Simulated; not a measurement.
Crystal: LuNiC2.

```
Lu Ni C
1.0
     3.44770    0.00000    0.00000
     0.00000    2.22836    2.95700
     0.00000   -2.22836    2.95700
Lu Ni C
1 1 2
Direct
  0.00000 0.99823 0.99823
  0.50000 0.38891 0.38891
  0.50000 0.54479 0.85307
  0.50000 0.85307 0.54479
```

The cell is a database's computed one.

Base run:

| Quantity | Value |
| --- | --- |
| Program | unnamed code |
| Functional | LDA |
| Potentials or basis | built-in PAW |
| Cutoff | 420 eV (not typed: the program's choice for these potentials) |
| k mesh | 6 × 6 × 6 |
| Occupations | fermi-dirac, width 0.05 eV |
| Spin | collinear spin, ferromagnetic start |
| Starting moments | [0.0, 1.0, 0.0, 0.0] μB |

Its results: band gap on the k mesh none (metal or under the smearing width); pressure -8.1 GPa; net moment 0.00 μB per cell; largest force 0.115 eV/Å.

Problem. After a change of settings the same cell gave: band gap on the k mesh none (metal or under the smearing width); pressure 0.7 GPa; net moment 0.00 μB per cell; largest force 0.117 eV/Å. Which change was it?
A. functional from LDA to PBE
B. functional from LDA to BLYP
C. functional from LDA to revPBE
D. functional from LDA to r2SCAN; cutoff from 420 eV (not typed: the program's choice for these potentials) to 500 eV (not typed: the program's choice for these potentials)

Solution. D.

Caveats: spin-orbit coupling is left out, which moves the levels of the heavy elements; the PAW data sets come from PBE, with cores solved anew for the run's functional, which leaves a small shift of forces and pressure; the starting moments weren't kept; the magnetic or orbital state may not be the lowest (some runs).

Run times: 7 timed runs behind this (inputs of 4 atoms) needed 30 to 85 s of wall time each (median 31 s), on 2 threads of Arm Neoverse V2. For example: BLYP band structure, 31 s; PBE band structure, 31 s; LDA band structure, 39 s; revPBE band structure, 40 s; r2SCAN band structure, 85 s. Launch command: `dft run input.yaml --threads 2 --pin off --max-ram 5632MiB --backend cpu --events-out ev --progress --plain --runs-dir out`. Each time covers all that its run computed. The hosts were shared, and the program was a development build.
